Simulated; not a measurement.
Set up this calculation, as the native input.

```
Task                : single point
Functional          : PBE
Potentials or basis : all-electron LAPW, scalar-relativistic
Cutoff              : 314 eV (chosen from the basis error)
Basis error allowed : 0.001 eV/atom
k mesh              : 13 × 13 × 13
Occupations         : fermi-dirac, width 0.05 eV
Spin                : collinear spin, ferromagnetic start
Starting moments    : [3.0] μB
```

Fe:

```xyz
1
Lattice="0.0247 1.7403 1.7688 1.7694 0.0076 1.7859 1.7913 1.7793 -0.0143" Properties=species:S:1:pos:R:3 pbc="T T T"
Fe    0.0000    0.0000    0.0000
```

This isn't the form of Fe at room conditions, which is bcc.

The cell isn't the ideal one: cell sheared at random, sigma 0.01, atoms nudged by 0.01 Å.

These files were run (other wordings do the same):

input.yaml

```yaml
crystal:
  lattice:
    - [0.02466418, 1.74031518, 1.7688144]
    - [1.76939145, 0.00757973, 1.78589885]
    - [1.79126234, 1.77927053, -0.01429116]
  atoms:
    - { symbol: Fe, position: [0.0, 0.0, 0.0], spin: 3.0 }
kpoints:
  mp_grid: { grid: [13, 13, 13] }
scf:
  occupations: { method: fermi_dirac, width: 0.05 }
hamiltonian:
  xc: pbe
  pseudopotentials: { kind: all_electron, lapw: { basis_error: 0.001 } }
magnetization:
  spin_polarized: true
output:
  forces: true
  stress: true
  eigenvalues: true
  populations: true
```

Potentials or basis: all-electron LAPW, scalar-relativistic.

Command:

```sh
$ dft run input.yaml --threads 2 --pin off --max-ram 6144MiB --backend cpu --events-out ev --progress --plain --runs-dir out
```

Results of the run:

```
Pressure               : -9.7 GPa
Band gap on the k mesh : none (metal or under the smearing width)
Net moment             : 1.13 μB per cell
Absolute moment        : 1.18 μB per cell
Site moments           : Fe +1.15 μB
```

Run time: 2.3 min on 2 threads of Intel(R) Xeon(R) 6975P-C (Granite Rapids) (shared host), peak memory 2.1 GiB.
